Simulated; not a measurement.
## Electrostatic potentials at the Be nuclei in LiBeH3

Cell: a Materials Project structure (computed, not necessarily an observed phase), its atoms then relaxed with PBE in this cell.

```xyz
20
Lattice="4.6995 0.0000 0.0000 -1.7912 5.9125 0.0000 -1.1560 -1.1365 6.3069" Properties=species:S:1:pos:R:3 pbc="T T T"
Li    2.8082    1.7676    1.1698
Li    1.3808    1.1235    4.1833
Li    0.3714    3.6525    2.1236
Li   -1.0559    3.0084    5.1372
Be   -0.9777    0.2393    5.4927
Be    0.4704    0.8482    1.6319
Be    2.7299    4.5366    0.8142
Be    1.2819    3.9278    4.6750
H     2.0709    2.8520    4.1939
H     2.0747    3.4513    1.4513
H    -0.5969    4.2678    0.5968
H     0.0869    4.0714    3.9213
H     0.7222    3.6744    5.9775
H    -0.3186    1.9240    2.1130
H     1.6654    0.7046    2.3856
H    -2.4986    5.0381    4.6024
H    -0.3224    1.3247    4.8557
H     4.2509   -0.2621    1.7045
H     1.0301    1.1016    0.3294
H     2.3492    0.5081    5.7101
```

Atom numbers follow the list; atoms alike are taken as one site, whose name carries the number of the first.

Method: Kohn–Sham DFT, PBE, plane waves and PAW, scalar-relativistic, 420 eV cutoff, Γ-centred 6×5×5 k-points, Fermi–Dirac smearing 0.02 eV.

The potential at a nucleus is that of all electrons and the other nuclei. A higher potential binds the core electrons more strongly, so differences between sites of one element are the initial-state part of core-level shifts.

Question: Rank the Be sites by the potential at the nucleus, lowest first, and give each against the lowest.
A. atom 6: 4 H at 1.42–1.44 Å
B. atom 5: 4 H at 1.42–1.45 Å

Answer: A (0.00 V), B (0.20 V).

The run behind this (20 atoms in its input) took 67 s on one thread of Arm Neoverse V1. The command was `dft run input.yaml --threads 1 --pin off --max-ram 2560MiB --backend cpu --events-out ev --progress --plain --runs-dir out`. The host was shared, and the program was a development build.
